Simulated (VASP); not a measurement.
# TiSi (Amm2) in VASP: a series of runs

Runs on TiSi. Level: PBE. Tasks: band structure.

Program: VASP 6.6.1. These are calculated values, not measurements. Logs are shortened: lines on timing, memory, paths and dates and some standing lists are left out, and cuts for length are marked.

**1. The structure**

The structure is orthorhombic, space group Amm2 (No. 38). Conventional cell: a = 3.799 Å, b = 3.613 Å, c = 4.279 Å, α = 90.00°, β = 90.00°, γ = 90.00°. Around Ti (site symmetry mm2) lie 8 Si at 2.62 to 2.90 Å and 4 Ti at 2.80 Å. Si (site symmetry mm2) is surrounded by 8 Ti at 2.62 to 2.90 Å and 4 Si at 2.80 Å.

The cell comes from a database or a generator and needn't be the stable form of this composition.

**2. Band structure, PBE**

File INCAR:

```
PREC = Accurate
ENCUT = 600
EDIFF = 1E-6
ISMEAR = -1
SIGMA = 0.05
LREAL = False
LASPH = True
NELM = 80
ALGO = Normal
ISIF = 2
LWAVE = False
LCHARG = False
LMAXMIX = 4
GGA = PE
```

File KPOINTS:

```
Automatic mesh
0
Gamma
  7 10 10
```

File POSCAR:

```
TiSi
1.0
    3.7989490000      0.0000000000      0.0000000000
    0.0000000000      1.8066970000      2.1394810000
    0.0000000000     -1.8066970000      2.1394810000
Ti Si
1 1
Direct
    0.0000000000      0.0448360000      0.0448360000
    0.5000000000      0.5566640000      0.5566640000
```

File KPOINTS_OPT:

```
path GXSRAZGYX1A1TY,ZT
20
line-mode
reciprocal
 0.0000000000  0.0000000000  0.0000000000  G
 0.0000000000  0.4282763720 -0.4282763720  X

 0.0000000000  0.4282763720 -0.4282763720  X
 0.0000000000  0.0000000000 -0.5000000000  S

 0.0000000000  0.0000000000 -0.5000000000  S
-0.5000000000  0.0000000000 -0.5000000000  R

-0.5000000000  0.0000000000 -0.5000000000  R
-0.5000000000  0.4282763720 -0.4282763720  A

-0.5000000000  0.4282763720 -0.4282763720  A
-0.5000000000  0.0000000000  0.0000000000  Z

-0.5000000000  0.0000000000  0.0000000000  Z
 0.0000000000  0.0000000000  0.0000000000  G

 0.0000000000  0.0000000000  0.0000000000  G
 0.0000000000 -0.5000000000 -0.5000000000  Y

 0.0000000000 -0.5000000000 -0.5000000000  Y
 0.0000000000 -0.4282763720 -0.5717236280  X1

 0.0000000000 -0.4282763720 -0.5717236280  X1
-0.5000000000 -0.4282763720 -0.5717236280  A1

-0.5000000000 -0.4282763720 -0.5717236280  A1
-0.5000000000 -0.5000000000 -0.5000000000  T

-0.5000000000 -0.5000000000 -0.5000000000  T
 0.0000000000 -0.5000000000 -0.5000000000  Y

-0.5000000000  0.0000000000  0.0000000000  Z
-0.5000000000 -0.5000000000 -0.5000000000  T
```

Potentials or basis: VASP PAW PBE potentials, release 64 (Ti_sv, Si).

On the command line:

```console
cat potpaw_PBE.64/Ti_sv/POTCAR potpaw_PBE.64/Si/POTCAR > POTCAR
mpirun -np 1 vasp_std > vasp.out
```

OUTCAR:

```text
PREC = Accurate
   ENCUT = 600
   EDIFF = 1E-6
   ISMEAR = -1
   LREAL = False
   LASPH = True
   NELM = 80
   ISIF = 2
   GGA = PE

 ion  position               nearest neighbor table
   1  0.000  0.045  0.045-   2 2.62   2 2.62   2 2.62   2 2.62   2 2.82   2 2.82   2 2.90   2 2.90

   2  0.500  0.557  0.557-   1 2.62   1 2.62   1 2.62   1 2.62   1 2.82   1 2.82   1 2.90   1 2.90

  LATTYP: Found a base centered orthorhombic cell.
 ALAT       =     3.6133940000
 B/A-ratio  =     1.1841946934
 C/A-ratio  =     1.0513519976

  Lattice vectors:

 A1 = (   0.0000000000,   1.8066970000,  -2.1394810000)
 A2 = (   0.0000000000,   1.8066970000,   2.1394810000)
 A3 = (   3.7989490000,   0.0000000000,   0.0000000000)

Analysis of symmetry for initial positions (statically):
=====================================================================
 Subroutine PRICEL returns:
 Original cell was already a primitive cell.

 Routine SETGRP: Setting up the symmetry group for a
 base centered orthorhombic supercell.

 Subroutine GETGRP returns: Found  4 space group operations
 (whereof  4 operations were pure point group operations)
 out of a pool of  8 trial point group operations.

The static configuration has the point symmetry C_2v.

Analysis of symmetry for dynamics (positions and initial velocities):
=====================================================================
 Subroutine PRICEL returns:
 Original cell was already a primitive cell.

 Routine SETGRP: Setting up the symmetry group for a
 base centered orthorhombic supercell.

 Subroutine GETGRP returns: Found  4 space group operations
 (whereof  4 operations were pure point group operations)
 out of a pool of  8 trial point group operations.

The dynamic configuration has the point symmetry C_2v.

 Subroutine INISYM returns: Found  4 space group operations
 (whereof  4 operations are pure point group operations),
 and found     1 'primitive' translations

----------------------------------------------------------------------------------------

                                     Primitive cell

  volume of cell :      29.3689

  direct lattice vectors                    reciprocal lattice vectors
     3.798949000  0.000000000  0.000000000     0.263230699  0.000000000  0.000000000
     0.000000000  1.806697000  2.139481000     0.000000000  0.276748121  0.233701538
     0.000000000 -1.806697000  2.139481000     0.000000000 -0.276748121  0.233701538

  length of vectors
     3.798949000  2.800273736  2.800273736     0.263230699  0.362223593  0.362223593

  position of ions in fractional coordinates (direct lattice)
     0.000000000  0.044836000  0.044836000
     0.500000000  0.556664000  0.556664000

  ion indices of the primitive-cell ions
   primitive index   ion index
                 1           1
                 2           2

----------------------------------------------------------------------------------------

 KPOINTS: Automatic mesh

Automatic generation of k-mesh.
 Grid dimensions read from file:
 generate k-points for:    7   10   10

 Generating k-lattice:

  Cartesian coordinates                     Fractional coordinates (reciprocal lattice)
     0.037604386  0.000000000  0.000000000     0.142857143  0.000000000  0.000000000
     0.000000000  0.027674812  0.023370154     0.000000000  0.100000000  0.000000000
     0.000000000 -0.027674812  0.023370154     0.000000000  0.000000000  0.100000000

  Length of vectors
     0.037604386  0.036222359  0.036222359

  Shift w.r.t. Gamma in fractional coordinates (k-lattice)
     0.000000000  0.000000000  0.000000000

 Subroutine IBZKPT returns following result:
 ===========================================

 Found    124 irreducible k-points:

 Following reciprocal coordinates:
            Coordinates               Weight
  0.000000  0.000000  0.000000      1.000000
  0.142857  0.000000  0.000000      2.000000
  0.285714  0.000000  0.000000      2.000000
  0.428571  0.000000  0.000000      2.000000
  0.000000  0.100000  0.000000      4.000000
  0.142857  0.100000  0.000000      8.000000
[... 16 lines left out ...]
  0.285714  0.500000  0.000000      4.000000
  0.428571  0.500000  0.000000      4.000000
 [... further k-points ...]
   k-points           NKPTS =    124   k-points in BZ     NKDIM =    124   number of bands    NBANDS=     12
   number of dos      NEDOS =    301   number of ions     NIONS =      2
   total plane-waves  NPLWV =  17280
   dimension x,y,z NGX =    30 NGY =   24 NGZ =   24
   dimension x,y,z NGXF=    60 NGYF=   48 NGZF=   48
   ions per type =               1   1
   NGX,Y,Z   is equivalent  to a cutoff of  13.13, 14.25, 14.25 a.u.
   NGXF,Y,Z  is equivalent  to a cutoff of  26.26, 28.50, 28.50 a.u.
 SYSTEM =  unknown system
   PREC   = accura    normal or accurate (medium, high low for compatibility)
   ISTART =      0    job   : 0-new  1-cont  2-samecut
   ICHARG =      2    charge: 1-file 2-atom 10-const
   ISPIN  =      1    spin polarized calculation?
   LNONCOLLINEAR =      F non collinear calculations
   LSORBIT =      F    spin-orbit coupling
   LASPH  =      T    aspherical Exc in radial PAW
   ENCUT  =  600.0 eV  44.10 Ry    6.64 a.u.   7.59  5.59  5.59*2*pi/ulx,y,z
   NELM   =     80;   NELMIN=  2; NELMDL= -5     # of ELM steps
   EDIFF  = 0.1E-05   stopping-criterion for ELM
   LREAL  =      F    real-space projection
   EDIFFG = 0.1E-04   stopping-criterion for IOM
   NSW    =      0    number of steps for IOM
   IBRION =     -1    ionic relax: 0-MD 1-quasi-New 2-CG
   NFREE  =      0    steps in history (QN), initial steepest desc. (CG)
   ISIF   =      2    stress and relaxation
   ISYM   =      2    0-nonsym 1-usesym 2-fastsym
   POTIM  = 0.5000    time-step for ionic-motion
   TEBEG  =    0.0;   TEEND  =   0.0 temperature during run
   PSTRESS=    0.0 pullay stress
   NELECT =      16.0000    total number of electrons
   NUPDOWN=      -1.0000    fix difference up-down
   EMIN   =  10.00;   EMAX   =-10.00  energy-range for DOS
   EFERMI =   0.00;   METHOD = LEGACY
   ISMEAR =    -1;   SIGMA  =   0.05  broadening in eV -4-tet -1-fermi 0-gaus
   EFERMI_NEDOS =   21; number of points for ismear=-14 and -15
   IALGO  =     38    algorithm
   IMIX   =      4    mixing-type and parameters
     AMIX     =   0.40;   BMIX     =  1.00
     AMIX_MAG =   1.60;   BMIX_MAG =  1.00
  volume/ion in A,a.u.               =      14.68        99.10
  Fermi-wavevector in a.u.,A,eV,Ry     =   1.337065  2.526686 24.323706  1.787742
  Thomas-Fermi vector in A             =   2.465642
   LORBIT       =      0    0 simple, 1 ext, 2 COOP (PROOUT), +10 PAW based schemes
   GGA     = PE    functional components
   LHFCALC =     F    Hartree Fock is set to
   AEXX    =    0.0000 exact exchange contribution
   IVDW    =     0    specifies the selected vdW correction
   LEPSILON=     F    determine dielectric tensor
   LRPA    =     F    only Hartree local field effects (RPA)
 non-spin polarized calculation
  energy-cutoff  :      600.00
  volume of cell :       29.37
 maximum number of plane-waves:      1005
   NGX = 15   NGY = 11   NGZ = 11

 number of electron      16.0000003 magnetization

 Free energy of the ion-electron system (eV)
  ---------------------------------------------------
  ext. energy  EPLUGINS =         0.00000000
  ---------------------------------------------------
  free energy    TOTEN  =       -14.32477545 eV

  energy without entropy =      -14.31613546  energy(sigma->0) =      -14.32045546

 E-fermi :  10.0144     XC(G=0): -11.7143

 val. band max:       10.0114690739   @ k =   0.2857   0.2000   0.2000
 cond. band min:      10.0175882477   @ k =   0.2857  -0.4000   0.2000
 fundamental gap:      0.0061191738
 Fermi energy:        10.0143552331

 k-point     1 :       0.0000    0.0000    0.0000
  band No.  band energies     occupation
      1     -46.6574      2.00000
      2     -23.0664      2.00000
      3     -22.6621      2.00000
      4     -22.5509      2.00000
      5      -1.6155      2.00000
      6       7.6900      2.00000
      7       8.4429      2.00000
      8       8.9805      2.00000
      9      11.6751      0.00000
     10      12.4027      0.00000
     11      12.8730      0.00000
     12      15.1840      0.00000

 k-point     2 :       0.1429    0.0000    0.0000
  band No.  band energies     occupation
      1     -46.6570      2.00000
      2     -23.0744      2.00000
      3     -22.6617      2.00000
      4     -22.5506      2.00000
      5      -1.4239      2.00000
      6       6.4606      2.00000
      7       9.0333      2.00000
      8       9.3394      2.00000
      9      11.4025      0.00000
     10      12.2609      0.00000
     11      12.8898      0.00000
     12      15.7341      0.00000

 k-point     3 :       0.2857    0.0000    0.0000
  band No.  band energies     occupation
      1     -46.6563      2.00000
      2     -23.0924      2.00000
      3     -22.6609      2.00000
      4     -22.5500      2.00000
      5      -0.9130      2.00000
      6       4.9041      2.00000
      7       9.1579      2.00000
      8      10.1475      0.13037
      9      10.9404      0.00000
     10      11.9908      0.00000
     11      12.9272      0.00000
     12      16.9638      0.00000
[... 286 lines left out ...]
 k-point    23 :       0.2857    0.5000    0.0000
  band No.  band energies     occupation
      1     -46.5896      2.00000
      2     -23.1373      2.00000
      3     -23.0166      2.00000
      4     -22.5701      2.00000
      5       2.2840      2.00000
      6       4.5610      2.00000
      7       7.3702      2.00000
      8       8.9342      2.00000
      9      11.8441      0.00000
     10      12.0202      0.00000
     11      12.1659      0.00000
     12      13.8070      0.00000

 k-point    24 :       0.4286    0.5000    0.0000
  band No.  band energies     occupation
      1     -46.5891      2.00000
      2     -23.1349      2.00000
      3     -23.0271      2.00000
      4     -22.5695      2.00000
      5       2.1960      2.00000
      6       5.1949      2.00000
      7       7.4411      2.00000
      8       8.4522      2.00000
      9      11.5247      0.00000
     10      11.8630      0.00000
     11      11.9255      0.00000
     12      13.4198      0.00000

 [... further k-points ...]

------------------------ aborting loop because EDIFF is reached ----------------------------------------

  FORCE on cell =-STRESS in cart. coord.  units (eV):
  Direction    XX          YY          ZZ          XY          YZ          ZX
  --------------------------------------------------------------------------------------
  -------------------------------------------------------------------------------------
  Total        0.0969342      0.0299078     -0.2277366      0.0000000      0.0000000      0.0000000
  in kB        5.2881072      1.6315773    -12.4238489      0.0000000      0.0000000      0.0000000
  external PRESSURE =      -1.8347215 kB  Pullay stress =       0.0000000 kB

 VOLUME and BASIS-vectors are now :
 -----------------------------------------------------------------------------
  energy-cutoff  :      600.00
  volume of cell :       29.37
      direct lattice vectors                 reciprocal lattice vectors
     3.798949000  0.000000000  0.000000000     0.263230699  0.000000000  0.000000000
     0.000000000  1.806697000  2.139481000     0.000000000  0.276748121  0.233701538
     0.000000000 -1.806697000  2.139481000     0.000000000 -0.276748121  0.233701538

 POSITION                                       TOTAL-FORCE (eV/Angst)
 -----------------------------------------------------------------------------------
      0.00000      0.00000      0.19185         0.000000      0.000000      0.044780
      1.89947      0.00000      2.38194         0.000000      0.000000     -0.044780
 -----------------------------------------------------------------------------------
    total drift:                               -0.000000      0.000000     -0.000147

  FREE ENERGIE OF THE ION-ELECTRON SYSTEM (eV)
  ---------------------------------------------------
  free  energy   TOTEN  =       -14.3247754532 eV

  energy  without entropy=      -14.3161354635  energy(sigma->0) =      -14.32045546
```

It took 51 s on 1 thread of Intel Xeon Platinum 8488C (Sapphire Rapids), shared host; peak memory 0.22 GiB.

Results:

```
Free energy             : -14.3248 eV
Pressure                : -0.2 GPa
Largest force           : 0.045 eV/Å
Band gap along the path : none (metal or under the smearing width)
```

Forces in eV/Å, atoms in the order of the input:
```
Ti   0.000  0.000  0.045
Si   0.000  0.000 -0.045
```

Levels at the corners of the path, in eV from the Fermi level:
```tsv
point	band 6	band 7	band 8	band 9	band 10	band 11
Γ	-2.32	-1.57	-1.03	1.66	2.39	2.86
X	-3.63	-2.83	-0.74	-0.62	-0.01	3.47
X	-3.63	-2.83	-0.74	-0.62	-0.01	3.47
S	-6.23	-2.77	-0.83	1.76	2.33	4.23
S	-6.23	-2.77	-0.83	1.76	2.33	4.23
R	-4.70	-2.56	-1.67	1.45	1.83	1.92
R	-4.70	-2.56	-1.67	1.45	1.83	1.92
A	-4.60	-3.58	-1.90	1.89	2.11	2.64
A	-4.60	-3.58	-1.90	1.89	2.11	2.64
Z	-6.41	-0.73	0.60	0.65	1.77	2.95
Z	-6.41	-0.73	0.60	0.65	1.77	2.95
Γ	-2.32	-1.57	-1.03	1.66	2.39	2.86
Γ	-2.32	-1.57	-1.03	1.66	2.39	2.86
Y	-3.78	-1.33	-1.23	-0.80	-0.22	2.96
Y	-3.78	-1.33	-1.23	-0.80	-0.22	2.96
X1	-3.63	-2.83	-0.74	-0.62	-0.01	3.47
X1	-3.63	-2.83	-0.74	-0.62	-0.01	3.47
A1	-4.60	-3.58	-1.90	1.89	2.11	2.64
A1	-4.60	-3.58	-1.90	1.89	2.11	2.64
T	-3.73	-3.22	-3.18	2.15	2.51	2.82
T	-3.73	-3.22	-3.18	2.15	2.51	2.82
Y	-3.78	-1.33	-1.23	-0.80	-0.22	2.96
Z	-6.41	-0.73	0.60	0.65	1.77	2.95
T	-3.73	-3.22	-3.18	2.15	2.51	2.82
```

[end of part 1 of 2]
